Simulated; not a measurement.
## CuO (Tenorite) under changes of volume

One of the cells (10.135 Å³/atom); the others are scaled copies at fixed shape and fractional positions:

```xyz
4
Lattice="2.3418 -1.7113 0.0000 2.3418 1.7113 0.0000 -0.8500 0.0000 5.0579" Properties=species:S:1:pos:R:3 pbc="T T T"
Cu    0.7459   -0.8557    2.5289
Cu    1.1709    0.8557    0.0000
O     1.7043    0.2793    3.7934
O     2.1293   -0.2793    1.2645
```

```yaml
Program: an electronic-structure code
Functional: LDA
Potentials_or_basis: all-electron LAPW, scalar-relativistic
Cutoff: 406 eV (chosen from the basis error)
Basis_error_allowed: 0.002 eV/atom
k_mesh: 10 × 10 × 5
Occupations: fermi-dirac, width 0.05 eV
Spin: no spin polarisation
```

```csv
volume (Å³/atom),energy over the lowest point (meV/atom),pressure (GPa),largest force (eV/Å)
9.527,0.01,2.3,0.261
9.730,0.00,-2.1,0.335
9.932,5.22,-6.0,0.403
10.135,15.09,-9.5,0.464
10.338,29.04,-12.5,0.521
10.540,?,?,?
10.743,67.57,-17.7,0.620
```

What does the run at 10.540 Å³/atom give?

Energy over the lowest point 46.68 meV/atom; pressure -15.2 GPa; largest force 0.573 eV/Å.

Worked out: A Birch-Murnaghan fit of order 3 (a polynomial in V^(-2/3)) to the other rows has its minimum at 9.63 Å³/atom with B0 = V·E''(V) = 207 GPa and B' = 4.5 at fixed shape and positions, which overstates the stiffness. It gives 46.64 meV/atom at 10.540 Å³/atom, against the run's 46.68, and -dE/dV = -15.3 GPa, against -15.2.

Energies are extrapolated to zero smearing.

Caveats: the run has no spin polarisation.

Cost: 7 timed runs behind this (LDA single point; inputs of 4 atoms) needed 40 to 44 s of wall time each (median 43 s), on 2 threads of Arm Neoverse V2. Launch command: `dft run input.yaml --threads 2 --pin off --max-ram 8192MiB --backend cpu --events-out ev --progress --plain --runs-dir out`. The hosts were shared, so the times are rough. The program was a development build.
